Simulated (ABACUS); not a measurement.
# HgS (Fm-3m) in ABACUS: single point with LDA

Aim: the single point of HgS with LDA.

All numbers are computed with ABACUS 3.10.1; they aren't measurements. Logs are shortened: lines on timing, memory, paths and dates and some standing lists are left out, and cuts for length are marked.

## Step 1: The crystal as given

The structure is cubic, space group Fm-3m (No. 225). The conventional cell has a = 5.582 Å, b = 5.582 Å, c = 5.582 Å, α = 90.00°, β = 90.00°, γ = 90.00°. Hg (site symmetry m-3m) has 6 S at 2.79 Å as nearest neighbours. Around S (site symmetry m-3m) lie 6 Hg at 2.79 Å.

Measurements of this composition are mostly on another form, of space group No. 152.

## Step 2: Single point, LDA

File run_abacus.py:

```python
"""ABACUS run from a structure file: ASE reads it, the script writes STRU, KPT and INPUT."""
import re
import subprocess
from ase.io import read
from ase.units import Bohr

atoms = read("POSCAR")
atoms = atoms[(-atoms.numbers).argsort(kind="stable")]  # ABACUS lists atoms element by element
pseudo = {'Hg': 'hg_lda_v1.uspp.F.UPF', 'S': 's_lda_v1.4.uspp.F.UPF'}
orbital = {}
magmoms = None
kmesh = [6, 6, 6]
params = {
    'suffix': 'HgS',
    'calculation': 'scf',
    'basis_type': 'pw',
    'pseudo_dir': './',
    'symmetry': 1,
    'dft_functional': 'pz',
    'ecutwfc': 40,
    'pseudo_rcut': 10,
    'nspin': 1,
    'nbands': 19,
    'ks_solver': 'dav',
    'smearing_method': 'fd',
    'smearing_sigma': 0.00367493,
    'scf_thr': 1e-08,
    'scf_nmax': 100,
    'mixing_type': 'broyden',
    'mixing_beta': 0.7,
    'cal_force': 1,
    'cal_stress': 1,
    'ecutrho': 320,
    'out_chg': 1,
    'kpar': 4,
}

symbols = atoms.get_chemical_symbols()
elements = list(dict.fromkeys(symbols))
lines = ["ATOMIC_SPECIES"] + [f"{e} {atoms.get_masses()[symbols.index(e)]:.4f} {pseudo[e]}" for e in elements]
if orbital:
    lines += ["", "NUMERICAL_ORBITAL"] + [orbital[e] for e in elements]
lines += ["", "LATTICE_CONSTANT", f"{1 / Bohr:.10f}", "", "LATTICE_VECTORS"]
lines += [" ".join(f"{x:.10f}" for x in v) for v in atoms.cell]
lines += ["", "ATOMIC_POSITIONS", "Direct"]
for e in elements:
    lines += ["", e, "0.0", str(symbols.count(e))]
    for i, p in enumerate(atoms.get_scaled_positions(wrap=False)):
        if symbols[i] == e:
            mag = "" if magmoms is None else " mag " + " ".join(str(x) for x in (magmoms[i] if isinstance(magmoms[i], list) else [magmoms[i]]))
            lines.append(" ".join(f"{x:.10f}" for x in p) + " 1 1 1" + mag)
open("STRU", "w").write("\n".join(lines) + "\n")
open("KPT", "w").write("K_POINTS\n0\nGamma\n%d %d %d 0 0 0\n" % tuple(kmesh))
open("INPUT", "w").write("INPUT_PARAMETERS\n" + "".join(f"{k:<20s}{v}\n" for k, v in params.items()))

done = subprocess.run(['mpirun', '-np', '4', 'abacus'])
if done.returncode:
    raise SystemExit(done.returncode)
log = open("OUT.HgS/running_scf.log").read()
print("final energy (eV):", re.findall(r"FINAL_ETOT_IS (\S+)", log))
```

File POSCAR:

```
HgS
1.0
    0.0000000000      2.7907650000      2.7907650000
    2.7907650000      0.0000000000      2.7907650000
    2.7907650000      2.7907650000      0.0000000000
Hg S
1 1
Direct
    0.0000000000      0.0000000000      0.0000000000
    0.5000000000      0.5000000000      0.5000000000
```

Potentials or basis: GBRV ultrasoft 1.5 LDA, plane waves.

Command:

```sh
$ OMP_NUM_THREADS=1 python run_abacus.py > log
```

running log:

```text
ABACUS v3.10.1

               Atomic-orbital Based Ab-initio Computation at UStc

 ------------------------------------------------------------------------------------

 READING GENERAL INFORMATION
                           global_out_dir = OUT.HgS/
                           global_in_card = INPUT
                               pseudo_dir = ./
                              orbital_dir =
                                    DSIZE = 4
                                    GSIZE = 1

 READING UNITCELL INFORMATION
                                    ntype = 2
                  lattice constant (Bohr) = 1.88973
              lattice constant (Angstrom) = 1

 READING ATOM TYPE 1
                               atom label = Hg
                      L=0, number of zeta = 1
                      L=1, number of zeta = 1
                      L=2, number of zeta = 1
             number of atom for this type = 1

 READING ATOM TYPE 2
                               atom label = S
                      L=0, number of zeta = 1
                      L=1, number of zeta = 1
                      L=2, number of zeta = 1
             number of atom for this type = 1

                        TOTAL ATOM NUMBER = 2
DIRECT COORDINATES
    atom                   x                   y                   z     mag                  vx                  vy                  vz
taud_Hg1            0.0000000000        0.0000000000        0.0000000000  0.0000        0.0000000000        0.0000000000        0.0000000000
taud_S1            0.5000000000        0.5000000000        0.5000000000  0.0000        0.0000000000        0.0000000000        0.0000000000

                          Volume (Bohr^3) = 293.357
                             Volume (A^3) = 43.471

 Lattice vectors: (Cartesian coordinate: in unit of a_0)
                   +0            +2.79076            +2.79076
             +2.79076                  +0            +2.79076
             +2.79076            +2.79076                  +0
 Reciprocal vectors: (Cartesian coordinate: in unit of 2 pi/a_0)
            -0.179162           +0.179162           +0.179162
            +0.179162           -0.179162           +0.179162
            +0.179162           +0.179162           -0.179162
 The esolver type has been set to : ksdft_pw

                PAO radial cut off (Bohr) = 10

 Read in pseudopotential file is hg_lda_v1.uspp.F.UPF
                     pseudopotential type = US
          exchange-correlation functional = PZ
                 nonlocal core correction = 1
                        valence electrons = 12
                                     lmax = 2
                           number of zeta = 3
                     number of projectors = 6
                           L of projector = 0
                           L of projector = 0
                           L of projector = 1
                           L of projector = 1
                           L of projector = 2
                           L of projector = 2
                PAO radial cut off (Bohr) = 10

 Read in pseudopotential file is s_lda_v1.4.uspp.F.UPF
                     pseudopotential type = US
          exchange-correlation functional = PZ
                 nonlocal core correction = 1
                        valence electrons = 6
                                     lmax = 2
                           number of zeta = 2
                     number of projectors = 6
                           L of projector = 0
                           L of projector = 0
                           L of projector = 1
                           L of projector = 1
                           L of projector = 2
                           L of projector = 2
     initial pseudo atomic orbital number = 13

 SETUP THE ELECTRONS NUMBER
            electron number of element Hg = 12
      total electron number of element Hg = 12
             electron number of element S = 6
       total electron number of element S = 6
            AUTOSET number of electrons:  = 18
                           occupied bands = 9
                                   NBANDS = 19
                                   NLOCAL = 18

 SETUP THE PLANE WAVE BASIS
 energy cutoff for charge/potential (unit:Ry) = 160
            fft grid for charge/potential = [ 30, 30, 30 ]
                        fft grid division = [ 1, 1, 1 ]
        big fft grid for charge/potential = [ 45, 45, 45 ]
                                     nbxx = 91125
                                     nrxx = 27000

 SETUP PLANE WAVES FOR CHARGE/POTENTIAL
                    number of plane waves = 9841
                         number of sticks = 595

 PARALLEL PW FOR CHARGE/POTENTIAL
     PROC   COLUMNS(POT)             PW
        1            595           9841
 --------------- sum -------------------
        1            595           9841
                            number of |g| = 151
[... 46 lines left out ...]
                                    IBRAV = 3
                                  BRAVAIS = FACE CENTERED CUBIC
                       LATTICE CONSTANT A = 5.58153
Original cell was already a primitive cell.
                        ROTATION MATRICES = 48
              PURE POINT GROUP OPERATIONS = 48
                   SPACE GROUP OPERATIONS = 48
                              POINT GROUP = O_h
               POINT GROUP IN SPACE GROUP = O_h

 SETUP K-POINTS
                                    nspin = 1
                   Input type of k points = Monkhorst-Pack(Gamma)
                                   nkstot = 216
                       right hand lattice = 1
(for reciprocal lattice: )
                             BRAVAIS TYPE = 2
                     BRAVAIS LATTICE NAME = 02. Cubic I (body-centered)
                                    ibrav = 2
                       right hand lattice = 1
(for k-lattice: )
                             BRAVAIS TYPE = 2
                     BRAVAIS LATTICE NAME = 02. Cubic I (body-centered)
                                    ibrav = 2
                       right hand lattice = 1
                        ROTATION MATRICES = 48
                               nkstot_ibz = 16
K-POINTS REDUCTION ACCORDING TO SYMMETRY
     IBZ    DIRECT_X    DIRECT_Y    DIRECT_Z  WEIGHT  ibz2bz
       1  0.00000000  0.00000000  0.00000000  0.0046       0
       2  0.16666667  0.16666667  0.16666667  0.0370       1
       3  0.33333333  0.33333333  0.33333333  0.0370       2
       4  0.50000000  0.50000000  0.50000000  0.0185       3
       5  0.16666667  0.16666667  0.00000000  0.0278       7
       6  0.33333333  0.33333333  0.16666667  0.1111       8
[... 8 lines left out ...]
      15  0.50000000  0.33333333 -0.33333333  0.1111      52
      16  0.50000000  0.33333333 -0.16666667  0.0556      58

                               nkstot now = 16
[... K-POINTS DIRECT COORDINATES: 16 rows ...]

           k-point number in this process = 4
       minimum distributed K point number = 4
[... stars of the k points ...]

[... K-POINTS CARTESIAN COORDINATES: 4 rows ...]

[... K-POINTS DIRECT COORDINATES: 4 rows ...]

 SETUP PLANE WAVES FOR WAVE FUNCTIONS
     energy cutoff for wavefunc (unit:Ry) = 40
              fft grid for wave functions = [ 30, 30, 30 ]
                    number of plane waves = 1591
                         number of sticks = 187

 PARALLEL PW FOR WAVE FUNCTIONS
     PROC   COLUMNS(POT)             PW
        1            187           1591
 --------------- sum -------------------
        1            187           1591

 SETUP NONLOCAL PSEUDOPOTENTIALS IN PLANE WAVE BASIS
 Hg non-local projectors:
 projector 1 L=0
 projector 2 L=0
 projector 3 L=1
 projector 4 L=1
 projector 5 L=2
 projector 6 L=2
 S non-local projectors:
 projector 1 L=0
 projector 2 L=0
 projector 3 L=1
 projector 4 L=1
 projector 5 L=2
 projector 6 L=2
      TOTAL NUMBER OF NONLOCAL PROJECTORS = 36

 Init Non-Local PseudoPotential table :
 Init Non-Local-Pseudopotential done.

                                     npwx = 1272

 Make real space PAO into reciprocal space.
       max mesh points in Pseudopotential = 823
     dq(describe PAO in reciprocal space) = 0.01
                                    max q = 763

 number of pseudo atomic orbitals for Hg is 3
WARNING: norm of atomic wavefunction # 2 of atomic type Hg is 0.99999, renormalized
WARNING: norm of atomic wavefunction # 3 of atomic type Hg is 0.993145, renormalized

 number of pseudo atomic orbitals for S is 2
WARNING: norm of atomic wavefunction # 2 of atomic type S is 0.999996, renormalized

 -------------------------------------------
 SELF-CONSISTENT
 -------------------------------------------
                                 init_chg = atomic

 PW ALGORITHM --------------- ION=   1  ELEC=   1--------------------------------

 Notice: Threshold on eigenvalues was too large.
 hsover_error=0.18 > DRHO=0.107294
 Origin diag ethr = 0.01
 New diag ethr = 0.000596075

 Density error is 0.105490778307
                          Error Threshold = 0.000596075482659
----------------------------------------------------------
     Energy           Rydberg                 eV
----------------------------------------------------------
 E_KohnSham     -131.5660343499      -1790.0477304224
 E_Harris       -132.8179759244      -1807.0812693985
 E_Fermi        0.5825851327         7.9264773746
----------------------------------------------------------
[... 63 lines left out ...]
 Density error is 7.85518073698e-10
                          Error Threshold = 9.56308796248e-10
----------------------------------------------------------
     Energy           Rydberg                 eV
----------------------------------------------------------
 E_KohnSham     -131.6055061846      -1790.5847722842
 E_KS(sigma->0) -131.6048208768      -1790.5754481945
 E_Harris       -131.6055558058      -1790.5854474156
 E_band         3.2406994958         44.0919786480
 E_one_elec     -12.1800149133       -165.7176045455
 E_Hartree      20.6697871964        281.2268823185
 E_xc           -46.9731838615       -639.1029537178
 E_Ewald        -93.1207239908       -1266.9724481599
 E_entropy(-TS) -0.0013706154        -0.0186481795
 E_descf        0.0000000000         0.0000000000
 E_exx          0.0000000000         0.0000000000
 E_Fermi        0.5950238668         8.0957150342
----------------------------------------------------------

 charge density convergence is achieved
 final etot is -1790.5847723 eV
 EFERMI = 8.0957150342 eV

 STATE ENERGY(eV) AND OCCUPATIONS    NSPIN == 1
 1/4 kpoint (Cartesian) = 0.0000 0.0000 0.0000 (1243 pws)
       1       -5.07884     0.00925926
       2        1.89903     0.00925926
       3        1.89903     0.00925926
       4        1.90252     0.00925926
       5        1.90252     0.00925926
       6        1.90252     0.00925926
[... 74 lines left out ...]
      18        25.0438        0.00000
      19        25.0438        0.00000

------------------------------------------------------------------------------------------
 TOTAL-FORCE (eV/Angstrom)
------------------------------------------------------------------------------------------
                       Hg1         0.0000000000         0.0000000000         0.0000000000
                        S1         0.0000000000         0.0000000000         0.0000000000
------------------------------------------------------------------------------------------

----------------------------------------------------------------
 TOTAL-STRESS (KBAR)
----------------------------------------------------------------
       -68.7120385681         0.0000000000         0.0000000000
         0.0000000000       -68.7120385681        -0.0000000000
         0.0000000000        -0.0000000000       -68.7120385681
----------------------------------------------------------------
 TOTAL-PRESSURE: -68.712039 KBAR

 --------------------------------------------
 !FINAL_ETOT_IS -1790.5847722842097482 eV
 --------------------------------------------
```

It took 27 s on 4 MPI ranks of Intel Xeon Platinum 8259CL at 2.50GHz (Skylake/Cascade Lake), shared host; peak memory 0.64 GiB.

Results:

```
Free energy            : -1790.5848 eV
Pressure               : -6.9 GPa
Band gap on the k mesh : none (metal or under the smearing width)
```

Spin-orbit coupling is left out, which matters for the levels of Hg.
